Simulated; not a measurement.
**Co relaxed by PAW and by LAPW**

```yaml
crystal:
  lattice:
    - [0.00000, 1.77210, 1.77210]
    - [1.77210, 0.00000, 1.77210]
    - [1.77210, 1.77210, 0.00000]
  atoms:
    - { symbol: Co, position: [0.00000, 0.00000, 0.00000] }
```

The geometry is COD entry 9010968, unchecked; take it as a test cell.

Methods: DFT, r2SCAN, PAW with the program's default frozen-core files, scalar-relativistic; DFT, r2SCAN, all-electron LAPW, scalar-relativistic.

The cell listed is the start of the relaxation; 16×16×16 k mesh, Fermi–Dirac smearing of 0.05 eV, parallel start moments.

(1) PAW ends at a = 2.483 Å, b = 2.483 Å, c = 2.483 Å, α = 60.00°, β = 60.00°, γ = 60.00°; 10.820 Å³/atom at -0.03 GPa; energy released 5.7 meV/atom; moment 1.83 μB. Where does LAPW end?

Answers

(1) a = 2.485 Å, b = 2.485 Å, c = 2.485 Å, α = 60.00°, β = 60.00°, γ = 60.00°; 10.844 Å³/atom at 0.00 GPa; energy released 4.8 meV/atom; moment 1.82 μB. PAW's volume differs by -0.22 %.

Timing: of two timed runs behind this, the shorter needed 31 s of wall time and the longer 1.8 min, on one thread (processor not recorded). Launch command: `dft run input.yaml --threads 1 --pin off --max-ram 3072MiB --backend cpu --events-out ev --progress --plain --runs-dir out`. The program was a development build.
